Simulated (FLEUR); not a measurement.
**MnAu in FLEUR: convergence with k mesh**

Input of the first run (k mesh 2 × 2 × 2); the others differ in this setting and in those tied to it:

inp.xml

```xml
<?xml version="1.0" encoding="UTF-8" standalone="no"?>
<fleurInput fleurInputVersion="0.39">
   <comment>
      MnAu                                                                                                
   </comment>
   <calculationSetup>
      <cutoffs Kmax="4.1" Gmax="12.7" GmaxXC="12.7" numbands="0"/>
      <scfLoop itmax="60" minDistance="0.00001" maxIterBroyd="15" imix="Anderson" alpha="0.05" precondParam="0.0" spinf="2.0" sdNocoIR="T"/>
      <coreElectrons ctail="T" frcor="F" kcrel="0" coretail_lmax="0"/>
      <xcFunctional name="pbe" relativisticCorrections="F"/>
      <magnetism jspins="2"/>
      <soc l_soc="F" theta="0.0" phi="0.0" spav="F"/>
      <expertModes spex="0" secvar="F"/>
      <geometryOptimization l_f="T" forcealpha="1.0" forcemix="BFGS" epsdisp="0.0005" epsforce="0.0002"/>
      <ldaU l_linMix="F" mixParam="0.05" spinf="1.0"/>
   </calculationSetup>
   <cell>
      <bzIntegration valenceElectrons="34.0" mode="hist" fermiSmearingEnergy="0.00183747">
         <kPointListSelection listName="default-1"/>
         <!-- k-points included here -->
         <xi:include xmlns:xi="http://www.w3.org/2001/XInclude" href="kpts.xml"> </xi:include>
      </bzIntegration>
      <!-- symmetry operations included here -->
      <xi:include xmlns:xi="http://www.w3.org/2001/XInclude" href="sym.xml"> </xi:include>
      <bulkLattice scale="1.0">
         <bravaisMatrix>
            <row-1>    6.0617842262754751     0.0000000000000000     0.0000000000000000</row-1>
            <row-2>    0.0000000000000000     6.0617842262754751     0.0000000000000000</row-2>
            <row-3>    0.0000000000000000     0.0000000000000000     6.0617842262754751</row-3>
         </bravaisMatrix>
      </bulkLattice>
   </cell>
   <atomSpecies>
      <species name="Gold (Au)" element="Au" atomicNumber="79">
         <mtSphere radius="2.41" gridPoints="803" logIncrement="0.017"/>
         <atomicCutoffs lmax="10" lnonsphr="10"/>
         <electronConfig flipSpins="F">
            <coreConfig>(1s1/2) (2s1/2) (2p1/2) (2p3/2) (3s1/2) (3p1/2) (3p3/2) (4s1/2) (3d3/2) (3d5/2) (4p1/2) (4p3/2) (4d3/2) (4d5/2) (4f5/2) (4f7/2)</coreConfig>
            <valenceConfig>(5s1/2) (5p1/2) (5p3/2) (6s1/2) (5d3/2) (5d5/2)</valenceConfig>
            <stateOccupation state="(6s1/2)" spinUp="0.500000" spinDown="0.500000"/>
         </electronConfig>
         <energyParameters s="6" p="6" d="5" f="5"/>
         <lo type="SCLO" l="0" n="5" eDeriv="0"/>
         <lo type="SCLO" l="1" n="5" eDeriv="0"/>
         <lo type="SCLO" l="1" n="5" eDeriv="1"/>
         <lo type="SCLO" l="2" n="5" eDeriv="2"/>
         <lo type="SCLO" l="3" n="5" eDeriv="2"/>
      </species>
      <species name="Manganese 4.001" element="Mn" atomicNumber="25">
         <mtSphere radius="2.41" gridPoints="803" logIncrement="0.015"/>
         <atomicCutoffs lmax="10" lnonsphr="10"/>
         <electronConfig flipSpins="F">
            <coreConfig>(1s1/2) (2s1/2) (2p1/2) (2p3/2)</coreConfig>
            <valenceConfig>(3s1/2) (3p1/2) (3p3/2) (4s1/2) (3d3/2) (3d5/2)</valenceConfig>
            <stateOccupation state="(3d3/2)" spinUp="1.5005" spinDown="0.4995"/>
            <stateOccupation state="(3d5/2)" spinUp="3.0" spinDown="0.0"/>
         </electronConfig>
         <energyParameters s="4" p="4" d="3" f="4"/>
         <lo type="SCLO" l="0" n="3" eDeriv="0"/>
         <lo type="SCLO" l="1" n="3" eDeriv="0"/>
         <lo type="SCLO" l="1" n="3" eDeriv="1"/>
         <lo type="SCLO" l="2" n="3" eDeriv="2"/>
         <lo type="SCLO" l="3" n="4" eDeriv="2"/>
      </species>
   </atomSpecies>
   <atomGroups>
      <atomGroup species="Gold (Au)">
         <relPos label="                   1">.0000000000 .0000000000 .0000000000</relPos>
         <force calculate="T" relaxXYZ="TTT"/>
      </atomGroup>
      <atomGroup species="Manganese 4.001">
         <relPos label="                   2">1.000/2.000 1.000/2.000 1.000/2.000</relPos>
         <force calculate="T" relaxXYZ="TTT"/>
      </atomGroup>
   </atomGroups>
   <output dos="F" band="F" slice="F">
      <checks vchk="F" cdinf="F"/>
      <bandDOS minEnergy="-.5*Htr" maxEnergy="0.5*Htr" sigma="0.015" storeEVData="T"/>
      <vacuumDOS vacdos="F" integ="F" star="F" nstars="0" locx1="0.0" locy1="0.0" locx2="0.0" locy2="0.0" nstm="0" tworkf="0.0"/>
      <unfoldingBand unfoldBand="F" supercellX="1" supercellY="1" supercellZ="1"/>
      <plotting iplot="0" polar="F">
         <plot TwoD="T" vec1="  1.0  0.0  0.0" vec2="  0.0  1.0  0.0" vec3="  0.0  0.0  1.0" zero="  0.0  0.0  0.0" file="plot"/>
      </plotting>
      <chargeDensitySlicing numkpt="0" minEigenval="0.0" maxEigenval="0.0" nnne="0" pallst="F"/>
      <specialOutput eonly="F"/>
      <moessbauerParams electricFieldGradient="T" isomerShift="T" coreHyperfine="T" valenceHyperfine="T"/>
      <magneticCircularDichroism mcd="F" energyLo="-10.0" energyUp="0.0"/>
   </output>
  <!-- We include the file relax.xml here to enable relaxations (see documentation) -->
  <xi:include xmlns:xi="http://www.w3.org/2001/XInclude" href="relax.xml"> <xi:fallback/> </xi:include>
</fleurInput>
```

crystal.txt

```
MnAu
&input cartesian=F /
3.2077580700  0.0000000000  0.0000000000
0.0000000000  3.2077580700  0.0000000000
0.0000000000  0.0000000000  3.2077580700
1.8897261246
1.0 1.0 1.0

2
79 0.0000000000  0.0000000000  0.0000000000
25 0.5000000000  0.5000000000  0.5000000000 : 4.001

&kpt div1=2 div2=2 div3=2 gamma=T /
```

Potentials or basis: all-electron, FLAPW.

The run is started by

```bash
$ inpgen -f crystal.txt -profile fastHighL
$ # inp.xml edited to the form shown
$ fleur_MPI
```

The cell comes from a database or a generator and needn't be the stable form of this composition.

Hardware: 1 thread of Arm Neoverse V1, with other jobs on the host.

```tsv
k mesh	energy less the tightest run, at zero smearing (meV/atom)	largest site moment (μB)	SCF cycles	CPU time (s)	peak memory (GiB)
2 × 2 × 2	632.86	4.39	27	44	0.08
3 × 3 × 3	103.58	3.44	23	41	0.07
4 × 4 × 4	-56.12	4.07	23	67	0.08
6 × 6 × 6	6.82	3.92	23	120	0.08
7 × 7 × 7	-3.80	4.05	23	130	0.08
8 × 8 × 8	1.48	3.91	24	230	0.08
10 × 10 × 10	1.48	3.98	23	290	0.09
12 × 12 × 12	0.00	3.96	23	490	0.09
```

Against the tightest run, the largest site moment stays within 0.02 μB from 10 × 10 × 10 on. Not settled before the last step: the energy (to 1 meV/atom). Meshes of other sizes hit other points, so gaps and Fermi surfaces needn't settle smoothly. The tightest run that finished is the yardstick and may itself not be fully converged.

Spin-orbit coupling is left out, which matters for the levels of Au.
